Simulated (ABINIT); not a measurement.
# TiSe2 (P-3m1) in ABINIT: further runs

The runs below take TiSe2 through single point, with LDA, PBE.

The COD entry that gives the cell may itself be a prediction, so a difference from it is no test against experiment.

Everything below comes from runs of ABINIT 10.8.3 (patched build). Logs are shortened: lines on timing, memory, paths and dates and some standing lists are left out, and cuts for length are marked. The log counts tension as positive stress, the text compression.

## (1) Starting point

The structure is trigonal, space group P-3m1 (No. 164). The conventional cell has a = 3.536 Å, b = 3.536 Å, c = 6.004 Å, α = 90.00°, β = 90.00°, γ = 120.00°. Se (site symmetry 3m) is surrounded by 3 Ti at 2.55 Å. Around Ti (site symmetry -3m) lie 6 Se at 2.55 Å.

## (2) Single point, LDA

Contents of run.abi:

```
# Pseudopotentials
pp_dirpath "./"
pseudos "Se.upf, Ti.upf"

# Structure
acell 3.536 3.536 6.004 Angstrom
rprim
     1.0000000000     0.0000000000     0.0000000000
    -0.5000000000     0.8660254038     0.0000000000
     0.0000000000     0.0000000000     1.0000000000
ntypat 2
znucl 34 22
natom 3
typat 1 1 2
xred
     0.6666666667     0.3333333333     0.7448000000
     0.3333333333     0.6666666667     0.2552000000
     0.0000000000     0.0000000000     0.0000000000

# Plane-wave basis
ecut 39.0

# k points
kptopt 1
ngkpt 7 7 4
nshiftk 1
shiftk 0.0 0.0 0.0

# Exchange and correlation
ixc 7

# Bands and occupations
nband 27
occopt 3
tsmear 0.00183747

# SCF cycle
nstep 100
tolvrs 1.0e-10

# Output
iomode 3
prtwf 0
prtden 0
prteig 0
prtebands 0
enunit 2
```

Potentials or basis: PseudoDojo NC SR LDA v0.4.1 standard.

Launch:

```sh
> abinit run.abi > log 2>&1
```

run.abo:

```text
.Version 10.8.3 of ABINIT
 Symmetries : space group P-3 m 1 (#164); Bravais hP (primitive hexag.)
================================================================================
 Values of the parameters that define the memory need of the present run
     intxc =       0    ionmov =       0      iscf =       7    lmnmax =       6
     lnmax =       6     mgfft =      64  mpssoang =       3    mqgrid =    3190
     natom =       3  nloc_mem =       1    nspden =       1   nspinor =       1
    nsppol =       1      nsym =      12    n1xccc =    2501    ntypat =       2
    occopt =       3   xclevel =       1
       mpw =        5126          nfft =      102400          nkpt =          28
================================================================================
================================================================================

--------------------------------------------------------------------------------
------------- Echo of variables that govern the present computation ------------
--------------------------------------------------------------------------------
 -outvars: echo values of preprocessed input variables --------
            acell      6.6820715812E+00  6.6820715812E+00  1.1345915660E+01 Bohr
              amu      7.89600000E+01  4.78800000E+01
             ecut      3.90000000E+01 Hartree
           enunit           2
              ixc           7
         kptrlatt        7    0    0      0    7    0      0    0    4
          kptrlen      4.53836626E+01
            natom           3
            nband          27
            ngfft          40      40      64
             nkpt          28
            nstep         100
             nsym          12
           ntypat           2
           occopt           3
           prtden           0
        prtebands           0
           prteig           0
            prtwf           0
            rprim      1.0000000000E+00  0.0000000000E+00  0.0000000000E+00
                      -5.0000000000E-01  8.6602540380E-01  0.0000000000E+00
                       0.0000000000E+00  0.0000000000E+00  1.0000000000E+00
          spgroup         164
           tolvrs      1.00000000E-10
           tsmear      1.83747000E-03 Hartree
            typat      1  1  2
           xangst      1.7680000000E+00  1.0207552759E+00  4.4717792000E+00
                      -4.5709895909E-16  2.0415105519E+00  1.5322208000E+00
                       0.0000000000E+00  0.0000000000E+00  0.0000000000E+00
            xcart      3.3410357906E+00  1.9289479131E+00  8.4504379835E+00
                      -8.6379184511E-16  3.8578958262E+00  2.8954776764E+00
                       0.0000000000E+00  0.0000000000E+00  0.0000000000E+00
             xred      6.6666666667E-01  3.3333333333E-01  7.4480000000E-01
                       3.3333333333E-01  6.6666666667E-01  2.5520000000E-01
                       0.0000000000E+00  0.0000000000E+00  0.0000000000E+00
            znucl       34.00000   22.00000

================================================================================

 chkinp: Checking input parameters for consistency.

================================================================================
== DATASET  1 ==================================================================

--- !DatasetInfo
iteration_state: {dtset: 1, }
dimensions: {natom: 3, nkpt: 28, mband: 27, nsppol: 1, nspinor: 1, nspden: 1, mpw: 5126, }
cutoff_energies: {ecut:  39.0, pawecutdg:  -1.0, }
electrons: {nelect:   4.40000000E+01, charge:   0.00000000E+00, occopt:   3.00000000E+00, tsmear:   1.83747000E-03, }
meta: {optdriver: 0, ionmov: 0, optcell: 0, iscf: 7, paral_kgb: 0, }
...

 Exchange-correlation functional for the present dataset will be:
  LDA: Perdew-Wang 92 LSD fit to Ceperley-Alder data - ixc=7
  J.P.Perdew and Y.Wang, PRB 45, 13244 (1992)

 Real(R)+Recip(G) space primitive vectors, cartesian coordinates (Bohr,Bohr^-1):
 R(1)=  6.6820716  0.0000000  0.0000000  G(1)=  0.1496542  0.0864029  0.0000000
 R(2)= -3.3410358  5.7868437  0.0000000  G(2)=  0.0000000  0.1728058  0.0000000
 R(3)=  0.0000000  0.0000000 11.3459157  G(3)=  0.0000000  0.0000000  0.0881374
 Unit cell volume ucvol=  4.3872505E+02 bohr^3
 Angles (23,13,12)=  9.00000000E+01  9.00000000E+01  1.20000000E+02 degrees

 getcut: wavevector=  0.0000  0.0000  0.0000  ngfft=  40  40  64
         ecut(hartree)=     39.000   => boxcut(ratio)=   2.00652

--- Pseudopotential description ------------------------------------------------
- pspini: atom type   1  psp file is ./Se.upf
12 -1012 2 -1 1198                            pspcod,pspxc,lmax,lloc,mmax
     nproj     2     2     2

- pspini: atom type   2  psp file is ./Ti.upf
12 -1012 2 -1 1568                            pspcod,pspxc,lmax,lloc,mmax
     nproj     2     2     2

   3.15030239E+03                                ecore*ucvol(ha*bohr**3)
--------------------------------------------------------------------------------

================================================================================

--- !BeginCycle
iteration_state: {dtset: 1, }
solver: {iscf: 7, nstep: 100, nline: 4, wfoptalg: 0, }
tolerances: {tolvrs: 1.00E-10, }
...

     iter   Etot(hartree)      deltaE(h)  residm     vres2
 ETOT  1  -300.48428895494    -3.005E+02 2.029E+00 4.939E+02
 ETOT  2  -297.54754971414     2.937E+00 1.211E-01 3.861E+04
 ETOT  3  -301.81923036697    -4.272E+00 2.018E-02 1.462E+02
 ETOT  4  -301.82815018772    -8.920E-03 1.113E-02 7.641E+01
 ETOT  5  -301.83276712685    -4.617E-03 2.315E-03 6.621E+00
 ETOT  6  -301.83338935390    -6.222E-04 9.506E-04 2.351E+00
 ETOT  7  -301.83362847271    -2.391E-04 2.840E-03 5.678E-02
 ETOT  8  -301.83363559887    -7.126E-06 7.462E-03 1.093E-03
 ETOT  9  -301.83363573433    -1.355E-07 1.835E-02 2.297E-04
 ETOT 10  -301.83363576384    -2.951E-08 8.969E-03 1.123E-06
 ETOT 11  -301.83363576446    -6.225E-10 6.337E-03 1.483E-09
 ETOT 12  -301.83363576451    -4.388E-11 1.725E-03 1.666E-10
 ETOT 13  -301.83363576451    -5.343E-12 9.112E-04 1.559E-12

 At SCF step   13       vres2   =  1.56E-12 < tolvrs=  1.00E-10 =>converged.

 Cartesian components of stress tensor (hartree/bohr^3)
  sigma(1 1)=  1.94343078E-04  sigma(3 2)=  0.00000000E+00
  sigma(2 2)=  1.94343077E-04  sigma(3 1)=  0.00000000E+00
  sigma(3 3)=  1.51658546E-04  sigma(2 1)=  0.00000000E+00

--- !ResultsGS
iteration_state: {dtset: 1, }
comment   : Summary of ground state results
lattice_vectors:
- [  6.6820716,   0.0000000,   0.0000000, ]
- [ -3.3410358,   5.7868437,   0.0000000, ]
- [  0.0000000,   0.0000000,  11.3459157, ]
lattice_lengths: [   6.68207,    6.68207,   11.34592, ]
lattice_angles: [ 90.000,  90.000, 120.000, ] # degrees, (23, 13, 12)
lattice_volume:   4.3872505E+02
convergence: {deltae: -5.343E-12, res2:  1.559E-12, residm:  9.112E-04, diffor: null, }
etotal    :  -3.01833636E+02
entropy   :   0.00000000E+00
fermie    :   1.96031128E-01
cartesian_stress_tensor: # hartree/bohr^3
- [  1.94343078E-04,   0.00000000E+00,   0.00000000E+00, ]
- [  0.00000000E+00,   1.94343077E-04,   0.00000000E+00, ]
- [  0.00000000E+00,   0.00000000E+00,   1.51658546E-04, ]
pressure_GPa:  -5.2992E+00
xred      :
- [  6.6667E-01,   3.3333E-01,   7.4480E-01, Se]
- [  3.3333E-01,   6.6667E-01,   2.5520E-01, Se]
- [  0.0000E+00,   0.0000E+00,   0.0000E+00, Ti]
cartesian_forces: # hartree/bohr
- [  2.14915006E-28,  -8.68568655E-28,   5.28080793E-03, ]
- [ -1.07457503E-28,   4.34284327E-28,  -5.28080793E-03, ]
- [ -1.07457503E-28,   4.34284327E-28,  -0.00000000E+00, ]
force_length_stats: {min:   4.47381260E-28, max:   5.28080793E-03, mean:   3.52053862E-03, }
...

 Integrated electronic density in atomic spheres:
 ------------------------------------------------
 Atom  Sphere_radius  Integrated_density
    1        2.00000         13.25713715
    2        2.00000         13.25713715
    3        2.00000          9.46281999
================================================================================

 ----iterations are completed or convergence reached----

 Mean square residual over all n,k,spin=   12.825E-07; max=  91.116E-05
 reduced coordinates (array xred) for    3 atoms
       0.666666666667      0.333333333333      0.744800000000
       0.333333333333      0.666666666667      0.255200000000
       0.000000000000      0.000000000000      0.000000000000
 rms dE/dt=  2.8244E-02; max dE/dt=  5.9916E-02; dE/dt below (all hartree)
    1      -0.000000000000      0.000000000000     -0.059915601335
    2       0.000000000000      0.000000000000      0.059915601335
    3       0.000000000000      0.000000000000      0.000000000000

 cartesian coordinates (angstrom) at end:
    1      1.76800000000000     1.02075527594560     4.47177920000000
    2     -0.00000000000000     2.04151055189120     1.53222080000000
    3      0.00000000000000     0.00000000000000     0.00000000000000

 cartesian forces (hartree/bohr) at end:
    1      0.00000000000000    -0.00000000000000     0.00528080792517
    2     -0.00000000000000     0.00000000000000    -0.00528080792517
    3     -0.00000000000000     0.00000000000000    -0.00000000000000
 frms,max,avg= 2.4893967E-03 5.2808079E-03   0.000E+00  0.000E+00  0.000E+00 h/b

 cartesian forces (eV/Angstrom) at end:
    1      0.00000000000000    -0.00000000000000     0.27155006164179
    2     -0.00000000000000     0.00000000000000    -0.27155006164179
    3     -0.00000000000000     0.00000000000000    -0.00000000000000
 frms,max,avg= 1.2800993E-01 2.7155006E-01   0.000E+00  0.000E+00  0.000E+00 e/A
 length scales=  6.682071581210  6.682071581210 11.345915659950 bohr
              =  3.536000000000  3.536000000000  6.004000000000 angstroms
 Fermi (or HOMO) energy (hartree) =   0.19603   Average Vxc (hartree)=  -0.40231
 Eigenvalues (hartree) for nkpt=  28  k points:
 kpt#   1, nband= 27, wtk=  0.00510, kpt=  0.0000  0.0000  0.0000 (reduced coord)
  -1.89795   -1.54929   -1.54929   -1.54928   -1.54928   -1.54882   -1.54882   -1.54880
  -1.54880   -1.54852   -1.54851   -1.03605   -1.03555   -1.03555   -0.31821   -0.26587
  -0.00089    0.11172    0.11172    0.20360    0.21216    0.21216    0.21393    0.21393
   0.21834    0.31874    0.31874
      occupation numbers for kpt#   1
   2.00000    2.00000    2.00000    2.00000    2.00000    2.00000    2.00000    2.00000
   2.00000    2.00000    2.00000    2.00000    2.00000    2.00000    2.00000    2.00000
   2.00000    2.00000    2.00000    0.03198    0.00031    0.00031    0.00012    0.00012
   0.00001    0.00000    0.00000
 prteigrs : prtvol=0 or 1, do not print more k-points.

 Fermi (or HOMO) energy (eV) =   5.33428   Average Vxc (eV)= -10.94738
 Eigenvalues (   eV  ) for nkpt=  28  k points:
 kpt#   1, nband= 27, wtk=  0.00510, kpt=  0.0000  0.0000  0.0000 (reduced coord)
 -51.64590  -42.15827  -42.15827  -42.15797  -42.15797  -42.14556  -42.14556  -42.14496
 -42.14496  -42.13746  -42.13701  -28.19230  -28.17878  -28.17878   -8.65880   -7.23481
  -0.02432    3.04008    3.04008    5.54026    5.77309    5.77309    5.82136    5.82136
   5.94133    8.67338    8.67338
 prteigrs : prtvol=0 or 1, do not print more k-points.

--- !EnergyTerms
iteration_state     : {dtset: 1, }
comment             : Components of total free energy in Hartree
kinetic             :  1.79924144126035E+02
hartree             :  8.61601982102109E+01
xc                  : -5.63435316073038E+01
Ewald energy        : -1.69144150600455E+02
psp_core            :  7.18058474411600E+00
local_psp           : -2.48196575476559E+02
non_local_psp       : -1.01413964454280E+02
internal            : -3.01833295058236E+02
'-kT*entropy'       : -3.40706277883697E-04
total_energy        : -3.01833635764514E+02
total_energy_eV     : -8.21331164481693E+03
band_energy         : -4.09240050646593E+01
...

 Cartesian components of stress tensor (hartree/bohr^3)
  sigma(1 1)=  1.94343078E-04  sigma(3 2)=  0.00000000E+00
  sigma(2 2)=  1.94343077E-04  sigma(3 1)=  0.00000000E+00
  sigma(3 3)=  1.51658546E-04  sigma(2 1)=  0.00000000E+00

-Cartesian components of stress tensor (GPa)         [Pressure= -5.2992E+00 GPa]
- sigma(1 1)=  5.71777075E+00  sigma(3 2)=  0.00000000E+00
- sigma(2 2)=  5.71777073E+00  sigma(3 1)=  0.00000000E+00
- sigma(3 3)=  4.46194847E+00  sigma(2 1)=  0.00000000E+00

== END DATASET(S) ==============================================================
================================================================================

 -outvars: echo values of variables after computation  --------
            acell      6.6820715812E+00  6.6820715812E+00  1.1345915660E+01 Bohr
           etotal     -3.0183363576E+02
            fcart      2.1491500576E-28 -8.6856865497E-28  5.2808079252E-03
                      -1.0745750288E-28  4.3428432749E-28 -5.2808079252E-03
                      -1.0745750288E-28  4.3428432749E-28 -0.0000000000E+00
            rprim      1.0000000000E+00  0.0000000000E+00  0.0000000000E+00
                      -5.0000000000E-01  8.6602540380E-01  0.0000000000E+00
                       0.0000000000E+00  0.0000000000E+00  1.0000000000E+00
           strten      1.9434307766E-04  1.9434307706E-04  1.5165854585E-04
                       0.0000000000E+00  0.0000000000E+00  0.0000000000E+00
           xangst      1.7680000000E+00  1.0207552759E+00  4.4717792000E+00
                      -4.5709895909E-16  2.0415105519E+00  1.5322208000E+00
                       0.0000000000E+00  0.0000000000E+00  0.0000000000E+00
             xred      6.6666666667E-01  3.3333333333E-01  7.4480000000E-01
                       3.3333333333E-01  6.6666666667E-01  2.5520000000E-01
                       0.0000000000E+00  0.0000000000E+00  0.0000000000E+00
 Calculation completed.
```

It took 2.8 min on 1 thread of Arm Neoverse V1, shared host; peak memory 0.13 GiB.

Results:

| Property | Result |
| --- | --- |
| Free energy | -8213.3116 eV |
| Pressure | -5.3 GPa |
| Largest force | 0.272 eV/Å |
| Band gap on the k mesh | none (metal or under the smearing width) |
| Valence electrons inside the program's atomic spheres | Se 13.26; Ti 9.46 |

Forces on the atoms (eV/Å):
```
Se   0.000  0.000  0.272
Se   0.000  0.000 -0.272
Ti   0.000  0.000  0.000
```

Levels at points of the mesh, in eV from the Fermi level:
```csv
k point,band 19,band 20,band 21,band 22,band 23,band 24,band 25,band 26
"(0.00, 0.00, 0.00)",-2.29,0.21,0.44,0.44,0.49,0.49,0.61,3.34
"(0.00, 0.00, 0.50)",-2.24,-2.24,0.27,0.27,0.42,0.42,1.19,3.67
```

## (3) Single point, PBE

Contents of run.abi:

```
pp_dirpath "./"
pseudos "Se.upf, Ti.upf"

acell 3*1.0
rprim
     6.6820715767     0.0000000000     0.0000000000
    -3.3410357883     5.7868437353     0.0000000000
     0.0000000000     0.0000000000    11.3459156523
ntypat 2
znucl 34 22
natom 3
typat 1 1 2
xred
     0.6666666667     0.3333333333     0.7448000000
     0.3333333333     0.6666666667     0.2552000000
     0.0000000000     0.0000000000     0.0000000000

ecut 39.0

kptopt 1
ngkpt 7 7 4
nshiftk 1
shiftk 0.0 0.0 0.0

ixc 11

nband 27
occopt 3
tsmear 0.00183747

nstep 100
tolvrs 1.0e-10

iomode 3
prtwf 0
prteig 0
prtebands 0
prtvol 2
prtden 1
prtvha 1
prtvclmb 1
prtpot 1
prtelf 1
```

Potentials or basis: PseudoDojo NC SR PBE v0.4.1 standard.

Launch:

```sh
> abinit run.abi > log 2>&1
```

run.abo:

```text
.Version 10.8.3 of ABINIT
 Symmetries : space group P-3 m 1 (#164); Bravais hP (primitive hexag.)
================================================================================
 Values of the parameters that define the memory need of the present run
     intxc =       0    ionmov =       0      iscf =       7    lmnmax =       6
     lnmax =       6     mgfft =      64  mpssoang =       3    mqgrid =    3190
     natom =       3  nloc_mem =       1    nspden =       1   nspinor =       1
    nsppol =       1      nsym =      12    n1xccc =    2501    ntypat =       2
    occopt =       3   xclevel =       2
       mpw =        5126          nfft =      102400          nkpt =          28
================================================================================
================================================================================

--------------------------------------------------------------------------------
------------- Echo of variables that govern the present computation ------------
--------------------------------------------------------------------------------
 -outvars: echo values of preprocessed input variables --------
            acell      1.0000000000E+00  1.0000000000E+00  1.0000000000E+00 Bohr
              amu      7.89600000E+01  4.78800000E+01
             ecut      3.90000000E+01 Hartree
              ixc          11
         kptrlatt        7    0    0      0    7    0      0    0    4
          kptrlen      4.53836626E+01
            natom           3
            nband          27
            ngfft          40      40      64
             nkpt          28
[... 620 lines left out ...]
psp_core            :  7.39623981192745E+00
local_psp           : -2.43794825330408E+02
non_local_psp       : -1.05498042851895E+02
internal            : -3.01949772638082E+02
'-kT*entropy'       : -3.32392599571528E-04
total_energy        : -3.01950105030681E+02
total_energy_eV     : -8.21648093500439E+03
band_energy         : -4.06673035482834E+01
...

 Cartesian components of stress tensor (hartree/bohr^3)
  sigma(1 1)= -1.63430524E-05  sigma(3 2)=  0.00000000E+00
  sigma(2 2)= -1.63430522E-05  sigma(3 1)=  0.00000000E+00
  sigma(3 3)= -6.54101972E-05  sigma(2 1)= -1.45520948E-13

-Cartesian components of stress tensor (GPa)         [Pressure=  9.6203E-01 GPa]
- sigma(1 1)= -4.80829201E-01  sigma(3 2)=  0.00000000E+00
- sigma(2 2)= -4.80829197E-01  sigma(3 1)=  0.00000000E+00
- sigma(3 3)= -1.92443444E+00  sigma(2 1)= -4.28137409E-09

== END DATASET(S) ==============================================================
================================================================================

 -outvars: echo values of variables after computation  --------
            acell      1.0000000000E+00  1.0000000000E+00  1.0000000000E+00 Bohr
           etotal     -3.0195010503E+02
            fcart      3.2237250885E-28  1.1167311286E-27 -1.6253413383E-03
                      -3.2237250885E-28 -1.1167311286E-27  1.6253413383E-03
                      -0.0000000000E+00 -0.0000000000E+00 -0.0000000000E+00
            rprim      6.6820715767E+00  0.0000000000E+00  0.0000000000E+00
                      -3.3410357883E+00  5.7868437353E+00  0.0000000000E+00
                       0.0000000000E+00  0.0000000000E+00  1.1345915652E+01
           strten     -1.6343052372E-05 -1.6343052208E-05 -6.5410197208E-05
                       0.0000000000E+00  0.0000000000E+00 -1.4552094760E-13
           xangst      1.7679999988E+00  1.0207552752E+00  4.4717791970E+00
                       1.7639177287E-11  2.0415105505E+00  1.5322207990E+00
                       0.0000000000E+00  0.0000000000E+00  0.0000000000E+00
             xred      6.6666666667E-01  3.3333333333E-01  7.4480000000E-01
                       3.3333333333E-01  6.6666666667E-01  2.5520000000E-01
                       0.0000000000E+00  0.0000000000E+00  0.0000000000E+00
 Calculation completed.
```

Run time: 2.9 min. Hardware: 1 thread of Arm Neoverse V1, shared host; peak memory 0.14 GiB.

Results:

```
Free energy                                           : -8216.4809 eV
Pressure                                              : 1.0 GPa
Largest force                                         : 0.084 eV/Å
Band gap on the k mesh                                : none (metal or under the smearing width)
Valence electrons inside the program's atomic spheres : Se 13.25; Ti 9.45
```

Forces on the atoms (eV/Å):
```
Se   0.000  0.000 -0.084
Se   0.000  0.000  0.084
Ti   0.000  0.000  0.000
```

Levels at points of the mesh, in eV from the Fermi level:
```csv
k point,band 18,band 19,band 20,band 21,band 22,band 23,band 24,band 25,band 26,band 27
"(0.00, 0.00, 0.00)",-2.33,-2.33,0.16,0.44,0.44,0.45,0.45,0.64,3.30,3.30
"(0.00, 0.00, 0.50)",-2.60,-2.28,-2.28,0.23,0.23,0.44,0.44,1.22,3.63,3.63
```

Caveat: this functional lacks dispersion, which binds the layers, so the pressure and a relaxed spacing across them are unreliable.
